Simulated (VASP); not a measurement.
Runs of VASP 6.6.1 on FeI2. The structure is trigonal, space group P-3m1 (No. 164). Conventional cell: a = 4.040 Å, b = 4.040 Å, c = 6.750 Å, α = 90.00°, β = 90.00°, γ = 120.00°. I (site symmetry 3m) has 3 Fe at 2.88 Å as nearest neighbours. Fe (site symmetry -3m) is surrounded by 6 I at 2.88 Å. 

| task | level | potentials or basis | spin | cell | k mesh | cutoff (eV) | smearing | gap on the mesh (eV) | pressure (GPa) | moment (μB) | relaxed volume (Å³/atom) | largest force (eV/Å) |
| --- | --- | --- | --- | --- | --- | --- | --- | --- | --- | --- | --- | --- |
| band structure | LDA | VASP PAW LDA potentials, release 64 (I, Fe) | collinear, ferromagnetic start | as given | 8 × 8 × 4 | 520 | fermi-dirac 0.05 eV | - | (d) | 4.00 | - | 0.88 |
| band structure | PBE | VASP PAW PBE potentials, release 54 (I, Fe) | collinear, ferromagnetic start | as given | 8 × 8 × 4 | 500 | fermi-dirac 0.05 eV | - | -1.2 | 4.00 | - | 0.58 |
| band structure | PBEsol | VASP PAW PBE potentials, release 64 (I, Fe) | collinear, ferromagnetic start | as given | 8 × 8 × 4 | 520 | fermi-dirac 0.05 eV | - | - | 4.00 | - | - |
| single point | PBE | VASP PAW PBE potentials, release 64 (I, Fe) | collinear, ferromagnetic start | as given | 8 × 8 × 4 | 520 | gaussian 0.029 eV | none | -1.2 | 4.00 | - | 0.59 |
| band structure | PBE | VASP PAW PBE potentials, release 64 (I, Fe) | collinear, ferromagnetic start, SOC | as given | 6 × 6 × 3 | 520 | fermi-dirac 0.05 eV | - | (c) | (b) | - | 0.55 |
| relaxation of cell and atoms | PBE | VASP PAW PBE potentials, release 54 (I, Fe) | collinear, ferromagnetic start | relaxed | 8 × 8 × 4 | 580 | fermi-dirac 0.05 eV | none | 0.0 | 4.00 | 35.89 | 0.01 |
| relaxation of cell and atoms | PBE | VASP PAW PBE potentials, release 64 (I, Fe) | collinear, ferromagnetic start | relaxed | 8 × 8 × 4 | 600 | fermi-dirac 0.05 eV | none | 0.0 | 4.00 | 35.98 | - |
| relaxation of cell and atoms | PBEsol | VASP PAW PBE potentials, release 64 (I, Fe) | collinear, ferromagnetic start | relaxed | 8 × 8 × 4 | 600 | fermi-dirac 0.05 eV | none | 0.0 | 4.00 | 30.12 | - |
| single point | PBE | VASP PAW PBE potentials, release 64 (I, Fe) | collinear, ferromagnetic start | as given | 8 × 8 × 4 | 520 | gaussian 0.011 eV | none | -1.2 | 4.00 | - | 0.59 |
| band structure | PBE | VASP PAW PBE potentials, release 54 (I, Fe) | collinear, ferromagnetic start | as given | 8 × 8 × 4 | 520 | fermi-dirac 0.05 eV | - | -1.2 | 4.00 | - | 0.58 |
| relaxation of cell and atoms | LDA | VASP PAW LDA potentials, release 64 (I, Fe) | collinear, ferromagnetic start | relaxed | 8 × 8 × 4 | 600 | fermi-dirac 0.05 eV | none | 0.0 | (a) | 27.71 | - |
| relaxation of cell and atoms | PBE | VASP PAW PBE potentials, release 54 (I, Fe) | collinear, ferromagnetic start | relaxed | 8 × 8 × 4 | 600 | fermi-dirac 0.05 eV | none | 0.0 | 4.00 | 34.36 | 0.02 |

Q: Fill in the values left out.

A: (a) 3.81; (b) 3.98; (c) -1.1; (d) -5.4.

Caveats: semilocal functionals often make such compounds metallic where correlation or magnetic order opens a gap, which also shifts bond lengths (some runs); this functional lacks dispersion, which binds the layers, so the pressure and a relaxed spacing across them are unreliable (some runs); the cell's inner coordinates are idealised or old, which leaves forces on the atoms (some runs); spin-orbit coupling is left out, which moves the levels of the heavy elements (some runs); the PAW data sets were made with another functional, which shifts forces and pressure a little (some runs); the volume moved by +13 % from the deposited cell, more than functionals usually miss (some runs); the volume moved by -13 % from the deposited cell, more than functionals usually miss (some runs).

A k mesh can miss the band edges, and rows without SOC leave out spin-orbit coupling on I.

A gap of «none» marks a metal or a gap under the smearing width.

Timing: 12 timed runs behind this (inputs of 3 atoms) needed 61 s to 28 min of wall time each (median 7.6 min), on one MPI rank of Intel Xeon 6975P-C (Granite Rapids) or Intel Xeon Platinum 8259CL (Skylake/Cascade Lake). Among them: PBE single point (2 runs), 61 s to 2.8 min each; PBEsol band structure, 2 min; PBE band structure (2 runs), 5.4 to 6.3 min each; LDA cell relaxation, 9 min; PBE band structure with spin-orbit coupling, 14 min; PBE cell relaxation (3 runs), 14 to 28 min each. Launch command of the longest: `mpirun -np 1 vasp_std > vasp.out`. This isn't a like-for-like benchmark. The hosts were shared with other jobs, which can slow a run.
